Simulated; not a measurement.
## SiO2 with phosphorus replacing O: gradients before and after relaxing the atoms

Start: a supercell of SiO2 (space group P2_12_12_1) built from a COD entry (perhaps calculated rather than measured), with all atoms left at the host's positions.

```yaml
crystal:
  lattice:
    - [0.00000, 7.22000, 7.30000]
    - [7.09000, 0.00000, 7.30000]
    - [7.09000, 7.22000, 0.00000]
  atoms:
    - { symbol: Si, position: [0.23300, 0.23500, 0.24000] }
    - { symbol: Si, position: [0.73300, 0.73500, 0.74000] }
    - { symbol: Si, position: [0.73500, 0.23300, 0.79200] }
    - { symbol: Si, position: [0.23500, 0.73300, 0.29200] }
    - { symbol: Si, position: [0.24000, 0.79200, 0.73300] }
    - { symbol: Si, position: [0.74000, 0.29200, 0.23300] }
    - { symbol: Si, position: [0.79200, 0.74000, 0.23500] }
    - { symbol: Si, position: [0.29200, 0.24000, 0.73500] }
    - { symbol: Si, position: [0.37350, 0.36050, 0.36750] }
    - { symbol: Si, position: [0.87350, 0.86050, 0.86750] }
    - { symbol: Si, position: [0.86050, 0.37350, 0.39850] }
    - { symbol: Si, position: [0.36050, 0.87350, 0.89850] }
    - { symbol: Si, position: [0.36750, 0.39850, 0.87350] }
    - { symbol: Si, position: [0.86750, 0.89850, 0.37350] }
    - { symbol: Si, position: [0.39850, 0.86750, 0.36050] }
    - { symbol: Si, position: [0.89850, 0.36750, 0.86050] }
    - { symbol: P, position: [0.31100, 0.28700, 0.31400] }
    - { symbol: O, position: [0.81100, 0.78700, 0.81400] }
    - { symbol: O, position: [0.78700, 0.31100, 0.58800] }
    - { symbol: O, position: [0.28700, 0.81100, 0.08800] }
    - { symbol: O, position: [0.31400, 0.58800, 0.81100] }
    - { symbol: O, position: [0.81400, 0.08800, 0.31100] }
    - { symbol: O, position: [0.58800, 0.81400, 0.28700] }
    - { symbol: O, position: [0.08800, 0.31400, 0.78700] }
    - { symbol: O, position: [0.35550, 0.33350, 0.75950] }
    - { symbol: O, position: [0.85550, 0.83350, 0.25950] }
    - { symbol: O, position: [0.33350, 0.85550, 0.55150] }
    - { symbol: O, position: [0.83350, 0.35550, 0.05150] }
    - { symbol: O, position: [0.25950, 0.55150, 0.35550] }
    - { symbol: O, position: [0.75950, 0.05150, 0.85550] }
    - { symbol: O, position: [0.05150, 0.25950, 0.33350] }
    - { symbol: O, position: [0.55150, 0.75950, 0.83350] }
    - { symbol: O, position: [0.33850, 0.75750, 0.34650] }
    - { symbol: O, position: [0.83850, 0.25750, 0.84650] }
    - { symbol: O, position: [0.25750, 0.33850, 0.05750] }
    - { symbol: O, position: [0.75750, 0.83850, 0.55750] }
    - { symbol: O, position: [0.84650, 0.55750, 0.33850] }
    - { symbol: O, position: [0.34650, 0.05750, 0.83850] }
    - { symbol: O, position: [0.55750, 0.34650, 0.25750] }
    - { symbol: O, position: [0.05750, 0.84650, 0.75750] }
    - { symbol: O, position: [0.75950, 0.36950, 0.32050] }
    - { symbol: O, position: [0.25950, 0.86950, 0.82050] }
    - { symbol: O, position: [0.36950, 0.25950, 0.55050] }
    - { symbol: O, position: [0.86950, 0.75950, 0.05050] }
    - { symbol: O, position: [0.32050, 0.05050, 0.25950] }
    - { symbol: O, position: [0.82050, 0.55050, 0.75950] }
    - { symbol: O, position: [0.55050, 0.32050, 0.86950] }
    - { symbol: O, position: [0.05050, 0.82050, 0.36950] }
```

Sites (sets of like atoms) are named by element and the number of their first atom in this list.

Level of theory: DFT, PBE, plane waves and PAW, scalar-relativistic, 420 eV cutoff, Γ-centred 2×2×2 k-points, Fermi–Dirac smearing 0.01 eV, cell charge -1.

The largest force at the start is 25 eV/Å. Relaxing the ions at fixed cell moves them by 1.552 Å at most (atom 17, P) and 0.477 Å rms.

| site | atom | moved (Å) | first shell before | first shell after | V_zz before (10²¹ V/m²) | η before |
| --- | --- | --- | --- | --- | --- | --- |
| Si1 | 1 | 0.319 | 3 O at 1.55–1.58 Å, 1 P at 1.70 Å | 3 O at 1.66–1.68 Å, 1 P at 2.13 Å | -6.18 | 0.04 |
| Si3 | 3 | 0.206 | 4 O at 1.55–1.70 Å | 4 O at 1.62–1.63 Å | 3.20 | 0.03 |
| Si4 | 4 | 0.455 | 4 O at 1.55–1.70 Å | 4 O at 1.61–1.64 Å | 3.50 | 0.37 |
| Si5 | 5 | 0.233 | 4 O at 1.55–1.70 Å | 4 O at 1.61–1.63 Å | 3.19 | 0.16 |
| Si6 | 6 | 0.353 | 4 O at 1.55–1.70 Å | 4 O at 1.62–1.63 Å | 3.41 | 0.34 |
| Si7 | 7 | 0.132 | 4 O at 1.55–1.70 Å | 4 O at 1.62–1.63 Å | 3.17 | 0.17 |
| Si8 | 8 | 0.248 | 4 O at 1.55–1.70 Å | 4 O at 1.63 Å | 3.47 | 0.15 |
| Si9 | 9 | 0.263 | 1 P at 1.58 Å, 3 O at 1.61–1.66 Å | 3 O at 1.66–1.68 Å, 1 P at 2.13 Å | -9.06 | 0.10 |
| Si16 | 16 | 0.021 | 4 O at 1.58–1.66 Å | 4 O at 1.62–1.63 Å | -1.58 | 0.53 |
| P | 17 | 1.552 | 2 Si at 1.58–1.70 Å, angle 172° | 2 Si at 2.13 Å, angle 100° | -8.64 | 0.06 |
| O23 | 23 | 0.503 | 2 Si at 1.58–1.70 Å, angle 172° | 2 Si at 1.62–1.63 Å, angle 150° | 10.79 | 0.06 |
| O29 | 29 | 0.862 | 2 Si at 1.55–1.66 Å, angle 152° | 2 Si at 1.61–1.66 Å, angle 149° | 8.13 | 0.26 |
| O31 | 31 | 0.672 | 2 Si at 1.55–1.66 Å, angle 152° | 2 Si at 1.63–1.68 Å, angle 132° | 9.26 | 0.15 |
| O39 | 39 | 0.763 | 2 Si at 1.58–1.61 Å, angle 153° | 2 Si at 1.62–1.67 Å, angle 139° | 8.36 | 0.16 |
| O43 | 43 | 1.046 | 2 Si at 1.57–1.61 Å, angle 151° | 2 Si at 1.63–1.68 Å, angle 131° | 8.46 | 0.39 |
| O47 | 47 | 0.385 | 2 Si at 1.57–1.61 Å, angle 151° | 2 Si at 1.63 Å, angle 149° | 9.08 | 0.20 |

Question: What are V_zz and η after the relaxation?

Answer: 

```csv
site,atom,V_zz after,η after,change of V_zz
Si1,1,-3.94,0.18,–
Si3,3,0.38,0.99,–
Si4,4,1.02,0.97,-2.48
Si5,5,0.44,0.86,-2.75
Si6,6,-1.05,0.77,–
Si7,7,-0.43,0.75,–
Si8,8,-1.36,0.35,–
Si9,9,-4.36,0.13,+4.70
Si16,16,-0.82,0.13,+0.76
P,17,-7.80,0.46,–
O23,23,10.05,0.13,-0.74
O29,29,9.69,0.22,+1.56
O31,31,8.68,0.25,-0.58
O39,39,9.56,0.22,+1.20
O43,43,8.75,0.25,+0.29
O47,47,10.07,0.14,+0.99
```

The largest change of V_zz along a kept axis is on Si9, from -9.06 to -4.36. The whole tensor moves most on P, by 14.31 along its most changed direction. In per cent, |V_zz| changes by -86 to -48 on Si, -7 to +19 on O (all sites that start above 0.5, bar those whose gradient vanishes or changes sign or whose main axis turns by over 40°). Where |V_zz| stays above 0.1 and the axes keep their order, η moves most on Si5, from 0.16 to 0.86. On O31, O47, Si9, O43, O39, O25, O35 (not all in the table) V_xx and V_yy change places (or their axes turn by over 50°), so the two values of η hide a larger change. On P, Si1, Si8, Si6, Si3, Si7, Si12, Si14 and 4 more sites (not all in the table) the largest principal value lies along another axis in the second run, so the two V_zz can't be compared directly. The table leaves out 32 of the 48 sites, with |V_zz| up to 10.80; their tensors move by 2.95 at most along any direction. The statements above cover all sites. The host's own positions weren't relaxed first, so part of the change far from the defect can be the host's relaxation.

The defect repeats with the cell of 48 atoms, so it feels its images: sites between two images don't show the values beside a lone defect, and zeros or small values of η there can come from the images' arrangement. O and Si carry a gradient in the pure host already, so the values there aren't the defect's effect alone. A uniform background compensates the cell's charge.
Before: Forces reach 3.1 eV/Å even beyond 5.5 Å from the defect, so the host's positions may themselves be off equilibrium. The cell keeps the host's lattice, where the PBE pressure is 12 GPa (in a charged cell this depends on the convention for the mean potential). The neighbours have not yet relaxed around the defect (largest force 25 eV/Å), so the values at and beside it are those of a strained start, not of the defect in a real crystal.

Timing: of two timed runs behind this (inputs of 48 atoms), the shorter needed 70 s of wall time and the longer 13 min, on one thread of Intel Xeon 6975P-C (Granite Rapids). Launch command: `dft run input.yaml --threads 1 --pin off --max-ram 3072MiB --backend cpu --events-out ev --progress --plain --runs-dir out`. The machines were shared with other jobs. The program was a development build.
